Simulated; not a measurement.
Input file:

```yaml
crystal:
  lattice:
    - [3.7075859849, 0.0, 0.0]
    - [0.0, 3.7075859849, 0.0]
    - [0.0, 0.0, 3.7075859849]
  atoms:
    - { symbol: W, position: [0.0, 0.0, 0.0] }
    - { symbol: O, position: [0.0, 0.0, 0.5] }
    - { symbol: O, position: [0.0, 0.5, 0.0] }
    - { symbol: O, position: [0.5, 0.0, 0.0] }
basis:
  ecutwfc: 500
kpoints:
  mp_grid: { grid: [10, 10, 10] }
hamiltonian:
  xc: r2scan
scf:
  occupations: { method: gaussian, width: 0.05 }
output:
  forces: true
  stress: true
  eigenvalues: true
  populations: true
```

Launched with
```bash
dft run input.yaml --threads 1 --pin off --max-ram 1331MiB --backend cpu --events-out ev --progress --plain --runs-dir out
```

The calculation used DFT r2SCAN, scalar-relativistic, plane waves, PAW.

From the run's log, abridged:

```
Pseudopotentials: kind: paw
Pseudopotential: W, paw, valence charge 14, recommended cutoff 500 eV (meta_gga)
Pseudopotential: O, paw, valence charge 6, recommended cutoff 500 eV (meta_gga)
Functional definition: r2SCAN
Crystal: 4 atoms, lattice volume = 50.965 Å³
Basis set: ecut = 500 eV, 1309 PW (Γ), exchange–correlation on 120×120×120 points (64 copies of the dense FFT grid, shifted against one another)
Bands: 20, of which v1, the nominal top of the filled ones, is band 16 counted from 1 (15 counted from 0)
Symmetry: 48 space group operations
Space group: Pm-3m (ITA 221), of the structure as read, at distance tolerance 3.7e-5 Å
k-points: 56 of 1000
Initial density: superposition of atomic densities (neutral atoms: chi_scale 0, normalization atom), corrected by the library's trained network
Initial wavefunctions: pseudopotential atomic-orbital guess
Functional: x = r2scan, c = r2scan; τ floored in thin density (d = 2e-4 eV/Å³)
SCF iter   1: F=—  HF=-12104.045847 eV  |F-HF|=—  |Δ(HF+E_count)|=         —  Δρ=1.36e-2  dr2=1.05e-1  dr2_τ=3.72e-1  ethr=1.77e-3  ⟨swp⟩=6.0  Hψ=5588  notcnv=0
SCF iter   2: F=—  HF=-12104.087854 eV  |F-HF|=—  |Δ(HF+E_count)|=   4.20e-2  Δρ=6.20e-3  dr2=6.65e-3  dr2_τ=6.97e-3  ethr=3.27e-4  ⟨swp⟩=2.2  Hψ=2423  notcnv=0
SCF iter   3: F=—  HF=-12104.088654 eV  |F-HF|=—  |Δ(HF+E_count)|=   8.01e-4  Δρ=2.97e-3  dr2=2.40e-3  dr2_τ=2.49e-4  ethr=2.08e-5  ⟨swp⟩=2.3  Hψ=1808  notcnv=0
SCF iter   4: F=—  HF=-12104.088843 eV  |F-HF|=—  |Δ(HF+E_count)|=   1.88e-4  Δρ=3.19e-4  dr2=4.05e-5  dr2_τ=6.25e-6  ethr=7.49e-6  ⟨swp⟩=2.6  Hψ=1890  notcnv=0
SCF iter   5: F=—  HF=-12104.088864 eV  |F-HF|=—  |Δ(HF+E_count)|=   2.10e-5  Δρ=1.18e-4  dr2=1.03e-5  dr2_τ=5.06e-7  ethr=1.26e-7  ⟨swp⟩=2.6  Hψ=2122  notcnv=0
SCF iter   6: F=—  HF=-12104.088864 eV  |F-HF|=—  |Δ(HF+E_count)|=   7.24e-7  Δρ=2.78e-5  dr2=4.80e-7  dr2_τ=6.57e-8  ethr=3.22e-8  ⟨swp⟩=2.7  Hψ=1732  notcnv=0
SCF iter   7: F=-12104.088865 eV  HF=-12104.088865 eV  |F-HF|=4.97e-8  |Δ(HF+E_count)|=   3.62e-7  Δρ=8.11e-6  dr2=4.59e-8  dr2_τ=8.61e-10  ethr=3.13e-10  ⟨swp⟩=6.2  Hψ=4835  notcnv=0
SCF 1 converged in 7 iterations: F = -12104.088865 eV  dr2 = 4.59e-8
SCF converged after 7 iterations
Free energy (F): -12104.088865 eV
Harris-Foulkes:  -12104.088865 eV  (|F-HF|=4.97e-8)
Internal energy: -12104.088865 eV  (E = F + TS)
E sigma→0 (E₀):  -12104.088865 eV
Fermi energy:    7.279507 eV
--- Per-component energies (eV) ---
  E_band       = -351.071621
  E_kinetic    = 983.679361
  E_local      = -2655.362806  (includes V_loc(G=0)·N_el)
  E_nonlocal   = 140.242197
  E_hartree    = 983.002325
  E_xc         = -468.619579
  E_vxc        = -575.712050  (∫ρ·V_xc dr)
  E_paw        = -9073.139320  (= ΣΔE_a)
  E_vpaw       = -243.630337  (= ΣTr[D̂ρ^β])
  E_aug_tail   = 0.002838  (compensation charges beyond the density's cutoff)
  E_vtau       = 33.700210  (kinetic-family band-sum trace: ∫τ·v_τ [+ j·A + Jᵃ·Aᵃ] dr)
  E_ewald      = -2013.210110
  E_core_change = -0.683772  (= ΣΔE_core)
  E_smearing   =  0.000000  (= −TS)
--- Forces (eV/Å), atoms counted from 1 ---
  atom   1  W      0.00000000     0.00000000     0.00000000
  atom   2  O      0.00000000     0.00000000     0.00000000
  atom   3  O      0.00000000     0.00000000     0.00000000
  atom   4  O      0.00000000     0.00000000     0.00000000
--- Stress (GPa, compression-positive) ---
       21.278632       0.000000       0.000000
        0.000000      21.278632       0.000000
        0.000000       0.000000      21.278632
  P = ⅓ Tr σ = 21.2786 GPa (212.786 kbar)
--- Band table (eV; the first three rows and the last of 56) ---
  k-point 0: bands = ["-69.6869", "-33.3018", "-33.3018", "-33.3018", "-13.1017", "-12.3342", "-12.3342", "3.5335", "3.5335", "3.5335", "5.3901", "5.3901", "5.3901", "5.6473", "5.6473", "5.6473", "7.8096", "7.8096", "7.8096", "13.5950"]
  k-point 1: bands = ["-69.6868", "-33.3133", "-33.3012", "-33.3012", "-13.0436", "-12.3318", "-12.2428", "3.2090", "3.5040", "3.5040", "5.0843", "5.0843", "5.2293", "5.3559", "5.5901", "5.5901", "7.8158", "8.3467", "8.3467", "13.5963"]
  k-point 2: bands = ["-69.6867", "-33.3432", "-33.2998", "-33.2998", "-12.9360", "-12.3253", "-11.9344", "2.1518", "3.3903", "3.3903", "4.5378", "4.5378", "4.6199", "5.2676", "5.5793", "5.5793", "7.8321", "9.4160", "9.4160", "13.5997"]
  k-point 55: bands = ["-69.6855", "-33.4078", "-33.4078", "-33.4078", "-10.6330", "-10.6330", "-10.6330", "-1.1259", "-1.1259", "-0.0917", "0.7577", "0.7577", "0.7577", "6.7477", "6.7477", "6.7477", "13.2997", "13.2997", "13.2997", "16.0411"]
--- Löwdin populations: 4 sites ---
  site symbol q [e]
     0      W     11.9944
     1      O      6.6166
     2      O      6.6166
     3      O      6.6166
  spilling = 0.004873 (of n_electrons = 32.000000)
```

Self-consistency was reached.

Spin–orbit coupling is left out, which can shift energies with elements as heavy as these.

Time and hardware: the r2SCAN single point behind this (4 atoms in its input) took 18 s on one thread (processor not recorded). The program was a development build.
